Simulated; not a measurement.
A 6-atom cell of HgBr2 started from a crystallographic database, relaxed with r2SCAN+rVV10. The symmetry is Cmc2_1 (No. 36, orthorhombic); conventional cell a = 4.409 Å, b = 6.858 Å, c = 12.515 Å, 31.54 Å³ an atom. Around Hg lie 2 Br at 2.50 Å; around Br lie 1 Hg at 2.50 Å.

```cif
data_structure
_symmetry_space_group_name_H-M 'Cmc2_1'
_symmetry_Int_Tables_number 36
_cell_length_a 4.4090
_cell_length_b 6.8585
_cell_length_c 12.5152
_cell_angle_alpha 90.000
_cell_angle_beta 90.000
_cell_angle_gamma 90.000
_cell_volume 378.45
loop_
_atom_site_label
_atom_site_type_symbol
_atom_site_symmetry_multiplicity
_atom_site_Wyckoff_symbol
_atom_site_fract_x
_atom_site_fract_y
_atom_site_fract_z
_atom_site_occupancy
Hg1 Hg 4 a 0.50000 0.33807 0.50400 1
Br1 Br 4 a 0.50000 0.61188 0.63562 1
Br2 Br 4 a 0.50000 0.93592 0.87238 1
```

4 runs of the program on this cell differ in the functional (and in the settings that go with it). Levels are in eV from each run's valence top; v1 is the last filled band, c1 the first empty one.

Run A, mean stress +1.0 GPa (compression positive):
```
point     v5     v3     v1    c1    c2    c3
    Γ  -0.54  -0.35  -0.02  4.01  5.32  6.82
    Y  -1.65  -0.40  -0.12  4.59  4.89  7.30
   C₀  -1.77  -0.78  -0.02  4.97  5.29  8.20
    Z  -0.69  -0.41   0.00  4.64  4.64  6.88
   A₀  -1.94  -0.88  -0.30  5.11  5.11  8.26
    T  -1.85  -0.60  -0.31  4.80  4.80  7.47
```

Run B, mean stress +0.9 GPa (compression positive):
```
point     v5     v3     v1    c1    c2    c3
    Γ  -0.46  -0.29  -0.04  2.62  3.78  5.56
    Y  -1.52  -0.33  -0.10  3.05  3.33  6.02
   C₀  -1.62  -0.70  -0.02  3.40  3.69  6.88
    Z  -0.63  -0.35  -0.01  3.19  3.19  5.61
   A₀  -1.78  -0.80  -0.27  3.52  3.52  6.93
    T  -1.71  -0.52  -0.28  3.25  3.25  6.18
```

Run C, mean stress +1.1 GPa (compression positive):
```
point     v5     v3     v1    c1    c2    c3
    Γ  -0.53  -0.35  -0.02  3.31  4.58  6.11
    Y  -1.63  -0.39  -0.12  3.85  4.15  6.59
   C₀  -1.74  -0.77  -0.02  4.23  4.54  7.47
    Z  -0.68  -0.40   0.00  3.92  3.92  6.17
   A₀  -1.91  -0.87  -0.29  4.36  4.36  7.53
    T  -1.83  -0.59  -0.30  4.07  4.07  6.75
```

Run D, mean stress -1.9 GPa (compression positive):
```
point     v5     v3     v1    c1    c2    c3
    Γ  -0.43  -0.25  -0.07  1.98  3.25  4.72
    Y  -1.51  -0.33  -0.10  2.54  2.83  5.22
   C₀  -1.64  -0.68  -0.01  2.89  3.19  6.10
    Z  -0.59  -0.31  -0.01  2.61  2.61  4.78
   A₀  -1.80  -0.78  -0.27  3.02  3.02  6.16
    T  -1.70  -0.48  -0.31  2.76  2.76  5.39
```

Question: Match the runs to LDA, r2SCAN, HSE06, PBE0.

Answer: A is PBE0, B is r2SCAN, C is HSE06, D is LDA. In order of the gap: LDA 1.98, r2SCAN 2.62, HSE06 3.31, PBE0 4.01 eV.

The values are computed, spin-unpolarised, and not measurements.

Spin-orbit coupling is left out; in compounds of Pb, Bi, Tl or Hg it can lower a gap by up to about 1 eV, split its edges or invert the bands.

The program warns that its thresholds are loose for a hybrid's stress.

The meshes of the hybrids are coarse, so their gaps aren't converged to the digits shown.

Cost: 7 timed runs behind this (inputs of 6 atoms) took 12 s to 2.5 min of wall time each (median 40 s), on 2 threads of AMD EPYC 7R13 (Zen 3), plus one NVIDIA H100 GPU for 2 of the runs. Of these: LDA single point, 12 s on 2 threads; PBE band structure, 20 s on 2 threads; r2SCAN single point, 23 s on 2 threads; PBE0 single point, 40 s on one NVIDIA H100 GPU, with 2 threads; HSE06 single point, 57 s on one NVIDIA H100 GPU, with 2 threads; r2SCAN+rVV10 relaxation, 2.5 min on 2 threads. Launch command of the longest: `dft run input.yaml --threads 2 --pin off --max-ram 18432MiB --backend cpu --events-out ev --progress --plain --runs-dir out`. Each time covers all that its run computed. The hosts were shared, and the program was a development build.
